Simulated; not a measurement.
## Calculated 17O NMR of the central transition for Mg3B7BrO13

Cell: a computed structure from the Materials Project (it need not be an observed phase), atoms as given.

Space group F-43c (No. 219); a = 12.1932 Å.

| site | Wyckoff | site symmetry | x | y | z |
| --- | --- | --- | --- | --- | --- |
| Mg | 24c | -4.. | 0.0000 | 0.7500 | 0.2500 |
| B7 | 32e | .3. | 0.0804 | 0.5804 | 0.4196 |
| B15 | 24d | -4.. | 0.2500 | 0.5000 | 0.5000 |
| Br | 8b | 23. | 0.2500 | 0.7500 | 0.2500 |
| O23 | 96h | 1 | 0.5205 | 0.1809 | 0.4025 |
| O47 | 8a | 23. | 0.0000 | 0.0000 | 0.0000 |

One atom of each set is listed; the run and its k-mesh use a cell of 48 atoms with edges of 8.62, 8.62, 8.62 Å.

Level of theory: DFT, r2SCAN, plane waves and PAW, scalar-relativistic, 500 eV cutoff, Γ-centred 3×3×3 k-points, Fermi–Dirac smearing 0.02 eV.

17O has I = 5/2 and Q = -25.58 mb (Pyykkö 2018); at 18.8 T its Larmor frequency is ν₀ = 108.6 MHz. Only the quadrupole interaction is simulated: positions count from each site's isotropic chemical shift, and J coupling is left out, as are shift anisotropy and dipolar coupling, which fast spinning averages.

(1) What does the 17O spectrum (fast magic-angle spinning) show for each site?

Answers

(1) 

```csv
site,first shell,C_Q (MHz),η,P_Q (MHz),δ_QIS (ppm),breadth (kHz)
O23,"2 B at 1.44–1.48 Å, 1 Mg at 2.06 Å; also 1 Mg at 3.16 Å",5.70,0.78,6.24,-19.9,4.90
O47,4 B at 1.70 Å,0,–,0,0,0
```

δ_QIS = −(ν_Q²/30ν₀²)[I(I+1) − 3/4](1 + η²/3) × 10⁶ ppm with ν_Q = 3|C_Q|/[2I(2I−1)]; it falls as 1/B₀² in ppm, and the breadth as 1/B₀ in kHz.

O47 sits on a cubic site, where every gradient vanishes.

At this cell the r2SCAN pressure is -5 GPa, so with r2SCAN the cell would shrink if it were relaxed. The entry's cell may itself be off.

Hardware: 1 thread of Arm Neoverse N1 (aarch64; 8 cores open to the job, memory cap 2.5 GiB, no GPU), a shared host with a load of 0.4 a core. Wall time 3.5 min, CPU time 3.5 min, peak memory 1.8 GiB.
